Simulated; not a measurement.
Mg3Si:

```
Si Mg
1.0
     3.12725    0.00000    0.00000
     0.00000    4.93519    0.00000
     0.00000    0.00000    5.19634
Si Mg
1 3
Direct
  0.50000 0.00000 0.16437
  0.50000 0.50000 0.84138
  0.00000 0.50000 0.32648
  0.00000 0.00000 0.66778
```

The cell comes from a database or a generator and needn't be the stable form of this composition.

- Program: an electronic-structure code
- Task: relaxation of cell and atoms
- Functional: PBEsol
- Dispersion: D3(BJ)-ATM
- Potentials or basis: built-in PAW
- Cutoff: 420 eV (not typed: the program's choice for these potentials)
- k mesh: 9 × 6 × 5
- Occupations: fermi-dirac, width 0.05 eV
- Spin: no spin polarisation

At the start: volume 20.05 Å³/atom.

Question: How do energy, volume and symmetry change on relaxing?

Answer: It ends after 8 steps and the volume is 18.62 Å³/atom (-7.1 %); space group Pmm2 (No. 25, to 0.05 Å).

The path:
| step | energy change (eV) | largest force (eV/Å) | volume (Å³) |
| --- | --- | --- | --- |
| 1 | 0.0000 | 0.0347 | 80.20 |
| 2 | -0.0649 | 0.0418 | 74.26 |
| 3 | -0.0776 | 0.0580 | 74.12 |
| 4 | -0.1014 | 0.0350 | 73.78 |
| 5 | -0.1109 | 0.0185 | 74.86 |
| 6 | -0.1118 | 0.0252 | 74.59 |
| 7 | -0.1120 | 0.0020 | 74.49 |
| 8 | -0.1118 | 0.0020 | 74.49 |

Final structure:
```xyz
4
Lattice="2.8906 0.0000 0.0000 0.0000 4.9051 0.0000 0.0000 0.0000 5.2538" Properties=species:S:1:pos:R:3 pbc="T T T"
Si    1.4453    0.0000    0.8468
Mg    1.4453    2.4525    4.4420
Mg    0.0000    2.4525    1.7438
Mg    0.0000    0.0000    3.4750
```

Caveat: the plane-wave basis is chosen anew once the cell has moved, so the energies of steps on either side of that aren't comparable; pairwise dispersion overbinds metals, which lowers pressure and volume; the PAW data sets come from PBE, with cores solved anew for the run's functional, which leaves a small shift of forces and pressure.

The run behind this (4 atoms in its input) needed 60 s of wall time on 2 threads of Arm Neoverse V1, with a peak memory of 0.42 GiB. The command was `dft run input.yaml --threads 2 --pin off --max-ram 5632MiB --backend cpu --events-out ev --progress --plain --runs-dir out`. The host was shared, and the program was a development build.
